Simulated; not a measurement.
Runs of the program on Ra. The structure is cubic, space group Im-3m (No. 229). The conventional cell has a = 5.148 Å, b = 5.148 Å, c = 5.148 Å, α = 90.00°, β = 90.00°, γ = 90.00°. Around Ra (site symmetry m-3m) lie 8 Ra at 4.46 Å.

| task | level | potentials or basis | spin | cell | k mesh | cutoff (eV) | smearing | atoms under strain | points for each segment of the path | other keys | gap on the mesh (eV) | pressure (GPa) |
| --- | --- | --- | --- | --- | --- | --- | --- | --- | --- | --- | --- | --- |
| single point | PBE | built-in PAW earlier set | off | as given | 7 × 7 × 7 | 540 | fermi-dirac 0.05 eV | - | - | - | none | 0.4 |
| elastic constants | RPBE+D4 | SSSP efficiency PAW | collinear, ferromagnetic start | as given | 5 × 5 × 5 | 1225 | cold 0.05 eV | relaxed | - | scf.n_extra_bands = 16 | none | 0.2 |
| single point | revPBE+D3(BJ) | SSSP precision PAW | off | as given | 5 × 5 × 5 | 1225 | fermi-dirac 0.15 eV | - | - | magnetization = left out; hamiltonian.xc = revpbe | none | (b) |
| elastic constants | SVWN5 | built-in PAW earlier set | off | volume scaled by 1.08 | 5 × 5 × 5 | 540 | gaussian 0.05 eV | relaxed | - | - | none | -1.2 |
| single point | r2SCAN | SSSP precision PAW | off | as given | 5 × 5 × 5 | 1225 | fermi-dirac 0.05 eV | - | - | hamiltonian.xc = r2scan; basis.xc_grid = 3 | none | 0.3 |
| relaxation of cell and atoms | PBE | SSSP precision PAW | off | relaxed | 7 × 7 × 7 | 1225 | methfessel-paxton 0.05 eV | - | - | - | none | 0.0 |
| single point | PBE | built-in PAW earlier set | off | cell strained at random at fixed volume | 7 × 7 × 7 | 540 | fermi-dirac 0.05 eV | - | - | - | none | 0.4 |
| band structure | r2SCAN | SSSP precision PAW | off | cell strained at random at fixed volume | 6 × 6 × 6 | 1225 | tetrahedron | - | 14 | - | none | 0.8 |
| density of states | RPBE | SSSP precision PAW | off | as given | 5 × 5 × 5 | 699 | gaussian 0.025 eV | - | - | scf.n_extra_bands = 16; hamiltonian.xc = rpbe; basis.ecutwfc = 51.4 Ry | none | 1.2 |
| elastic constants | RPBE+D4 | built-in PAW earlier set | off | as given | 6 × 6 × 6 | 800 | gaussian 0.025 eV | relaxed | - | basis.ecutwfc = 58.8 Ry; scf.n_extra_bands = 4 | none | 0.4 |
| electrostatic potential | PBEsol | SSSP precision PAW | off | as given | 7 × 7 × 7 | 1225 | fermi-dirac 0.025 eV | - | - | basis.ecutrho_ratio = 4; kpoints.mp_grid.shift = [0.5, 0.5, 0.5] | none | (a) |

Estimate the missing entries.

(a) -0.4; (b) 0.1.

Caveats: spin-orbit coupling is left out, which moves the levels of the heavy elements; the potentials were made for another functional, which shifts forces and pressure (some runs); pairwise dispersion overbinds metals, which lowers pressure and volume (some runs); the elastic tensor has a negative eigenvalue, so either the cell is unstable as it stands or the mesh is too thin (some runs); the PAW data sets come from PBE, with cores solved anew for the run's functional, which leaves a small shift of forces and pressure (some runs); the cutoff lies under the one recommended for these potentials (some runs); the plane-wave basis is chosen anew once the cell has moved, so the energies of steps on either side of that aren't comparable (some runs).

A k mesh can miss the band edges, and the runs leave out spin-orbit coupling on Ra.

A gap of «none» marks a metal or a gap under the smearing width.

Timing: 11 timed runs behind this took 1.1 to 55 s of wall time each (median 5.2 s), on 2 threads of AMD EPYC 7R43 (Zen 3) or Intel Xeon 6975P-C (Granite Rapids). Among them: revPBE+D3(BJ) single point, 2.2 s; r2SCAN single point, 3 s; PBE single point (2 runs), 1.1 to 6 s each; PBE cell relaxation, 13 s; RPBE+D4 elastic-constant run (2 runs), 17 to 37 s each; r2SCAN band structure, 55 s. Launch command: `dft run input.yaml --threads 2 --pin off --max-ram 5632MiB --backend cpu --events-out ev --progress --plain --runs-dir out`. This isn't a like-for-like benchmark. The hosts were shared, and the program was a development build.
